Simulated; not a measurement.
The system is CdTe.

```
Te Cd
1.0
     0.00000    3.20500    3.20500
     3.20500    0.00000    3.20500
     3.20500    3.20500    0.00000
Te Cd
1 1
Direct
  0.75000 0.75000 0.75000
  0.00000 0.00000 0.00000
```

| Property | Result |
| --- | --- |
| Program | unnamed code |
| Task | relaxation of cell and atoms |
| Functional | RPBE |
| Potentials or basis | built-in PAW |
| Cutoff | 420 eV (not typed: the program's choice for these potentials) |
| k mesh | 7 × 7 × 7 |
| Occupations | fermi-dirac, width 0.05 eV |
| Spin | no spin polarisation |

At the start: volume 32.92 Å³/atom.

Question: How do energy, volume and symmetry change on relaxing?

Answer: It ends after 3 steps and the volume is 37.98 Å³/atom (+15.3 %); space group F-43m (No. 216, to 0.05 Å).

Step by step:
```
step  energy change (eV)  largest force (eV/Å)  volume (Å³)
   1              0.0000                0.0000        65.84
   2             -0.1614                0.0000        75.95
   3             -0.1631                0.0000        75.95
```

Final structure:
```yaml
crystal:
  lattice:
    - [0.00000, 3.36124, 3.36124]
    - [3.36124, 0.00000, 3.36124]
    - [3.36124, 3.36124, 0.00000]
  atoms:
    - { symbol: Te, position: [0.75000, 0.75000, 0.75000] }
    - { symbol: Cd, position: [0.00000, 0.00000, 0.00000] }
```

Caveat: the volume moved by over 15 %; the plane-wave basis is chosen anew once the cell has moved, so the energies of steps on either side of that aren't comparable; the volume moved by +15 % from the deposited cell, more than functionals usually miss; the PAW data sets come from PBE, with cores solved anew for the run's functional, which leaves a small shift of forces and pressure.

Run time: the RPBE cell relaxation behind this (2 atoms in its input) took 8.1 s of wall time on 2 threads of Intel Xeon at 2.7 GHz, with a peak memory of 0.4 GiB. Command: `dft run input.yaml --threads 2 --pin off --max-ram 5632MiB --backend cpu --events-out ev --progress --plain --runs-dir out`. The host was shared with other jobs. The program was a development build.
